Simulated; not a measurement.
Crystal: HgS.

```xyz
2
Lattice="0.0000 2.9259 2.9259 2.9259 0.0000 2.9259 2.9259 2.9259 0.0000" Properties=species:S:1:pos:R:3 pbc="T T T"
Hg    0.0000    0.0000    0.0000
S     4.3888    4.3888    4.3888
```

Measurements of this composition are mostly on another form, of space group No. 152.

```yaml
Program: an electronic-structure code
Task: relaxation of cell and atoms
Functional: PBE
Potentials_or_basis: built-in PAW
Cutoff: "420 eV (not typed: the program's choice for these potentials)"
k_mesh: 8 × 8 × 8
Occupations: fermi-dirac, width 0.05 eV
Spin: no spin polarisation
```

At the start: volume 25.05 Å³/atom.

Where does the relaxation end?

It ends after 4 steps and the volume is 26.89 Å³/atom (+7.4 %); space group F-43m (No. 216, to 0.05 Å).

Step by step:
| step | energy change (eV) | largest force (eV/Å) | volume (Å³) |
| --- | --- | --- | --- |
| 1 | 0.0000 | 0.0000 | 50.09 |
| 2 | -0.0450 | 0.0000 | 53.70 |
| 3 | -0.0450 | 0.0000 | 53.78 |
| 4 | -0.0456 | 0.0000 | 53.78 |

Final structure:
```yaml
crystal:
  lattice:
    - [0.00000, 2.99587, 2.99587]
    - [2.99587, 0.00000, 2.99587]
    - [2.99587, 2.99587, 0.00000]
  atoms:
    - { symbol: Hg, position: [0.00000, 0.00000, 0.00000] }
    - { symbol: S, position: [0.75000, 0.75000, 0.75000] }
```

Caveat: the plane-wave basis is chosen anew once the cell has moved, so the energies of steps on either side of that aren't comparable.

The PBE cell relaxation behind this (2 atoms in its input) took 3.7 s (wall time) on 2 threads of Intel Xeon Platinum 8581C (Emerald Rapids), with a peak memory of 0.4 GiB. Launch command: `dft run input.yaml --threads 2 --pin off --max-ram 5120MiB --backend cpu --events-out ev --progress --plain --runs-dir out`. The host was shared, and the program was a development build.
